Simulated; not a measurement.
BiCl₃: field gradients at two levels of theory

Cell: a structure deposited in the COD whose atoms were relaxed with PBE, the cell held.

Space group Pna2_1 (No. 33); a = 7.6700, b = 6.2800, c = 9.1600 Å.

| site | Wyckoff | site symmetry | x | y | z |
| --- | --- | --- | --- | --- | --- |
| Bi | 4a | 1 | 0.9400 | 0.9813 | 0.2501 |
| Cl5 | 4a | 1 | 0.0535 | 0.3586 | 0.2504 |
| Cl9 | 4a | 1 | 0.1717 | 0.8501 | 0.0648 |
| Cl13 | 4a | 1 | 0.1713 | 0.8506 | 0.4361 |

One atom of each set is listed.

First run. Computed with an electronic-structure code: DFT, PBE, plane waves and PAW, scalar-relativistic, 420 eV cutoff, Γ-centred 4×5×3 k-points, Fermi–Dirac smearing 0.01 eV.

```tsv
site	V_zz (10²¹ V/m²)	η
Bi	-20.5	0.76
Cl5	18.42	0.32
Cl9	14.08	0.72
Cl13	14.02	0.73
```

Second run. The same atoms and settings, except that the functional is r2SCAN and the cutoff is 500 eV.

(1) What does the second run give?

Answers

(1) 

```csv
site,V_zz,η,change of V_zz
Bi,-22.4,0.74,-1.98
Cl5,17.99,0.32,-0.43
Cl9,13.81,0.67,-0.27
Cl13,13.75,0.68,-0.27
```

The largest change of V_zz is on Bi, from -20.5 to -22.4. In per cent, |V_zz| changes by +10 on Bi, -2 on Cl (all sites that start above 0.5).

Spin–orbit coupling is left out, which by the program's warning shifts gradients at and beside Bi by some per cent, and by up to a factor of two.

Of two timed runs behind this (inputs of 16 atoms), the shorter took 88 s of wall time and the longer 2.3 min, on 4 threads of Arm Neoverse N1. Launch command: `dft run input.yaml --threads 4 --pin off --max-ram 8192MiB --backend cpu --events-out ev --progress --plain --runs-dir out`. The hosts were shared with other jobs. The program was a development build.
